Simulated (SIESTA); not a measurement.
# RuN under changes of volume

One of the cells (12.123 Å³/atom); the others are scaled copies at fixed shape and fractional positions:

```xyz
2
Lattice="0.0000 2.2973 2.2973 2.2973 0.0000 2.2973 2.2973 2.2973 0.0000" Properties=species:S:1:pos:R:3 pbc="T T T"
Ru    0.0000    0.0000    0.0000
N     1.1486    1.1486    1.1486
```

The cell comes from a database or a generator and needn't be the stable form of this composition.

- Program: SIESTA 5.4.2
- Functional: PBE
- Potentials or basis: PseudoDojo 0.4 standard (PBE files)
- Basis: DZP (energy shift 0.002 Ry)
- Grid cutoff: 800 Ry
- Energy shift: 0.002 Ry
- k mesh: 10 × 10 × 10
- Occupations: fermi-dirac, width 0.05 eV
- Spin: no spin polarisation

```tsv
volume (Å³/atom)	energy over the lowest point (meV/atom)	pressure (GPa)
11.173	?	?
11.410	18.86	13.2
11.648	4.01	7.0
12.123	0.00	-3.9
12.361	9.13	-8.3
12.599	24.46	-12.2
```

Q: What does the run at 11.173 Å³/atom give?

A: Energy over the lowest point 43.55 meV/atom; pressure 20.3 GPa.

Worked out: A Birch-Murnaghan fit of order 3 (a polynomial in V^(-2/3)) to the other rows has its minimum at 11.94 Å³/atom with B0 = V·E''(V) = 261 GPa and B' = 4.8. It gives 43.64 meV/atom at 11.173 Å³/atom, against the run's 43.55, and -dE/dV = 20.4 GPa, against 20.3.

Energies are extrapolated to zero smearing.

Caveats: semicore shells carry a single zeta, which can move pressures by several GPa and volumes by a few percent; the basis of atomic orbitals isn't converged, which shifts pressures, moduli and gaps.

Cost: 6 timed runs behind this (PBE single point; inputs of 2 atoms) needed 56 to 66 s of wall time each (median 60 s), on one thread of Arm Neoverse V1. Launch command of the longest: `siesta RuN.fdf > RuN.out 2>&1`. The hosts were shared, so the times are rough.
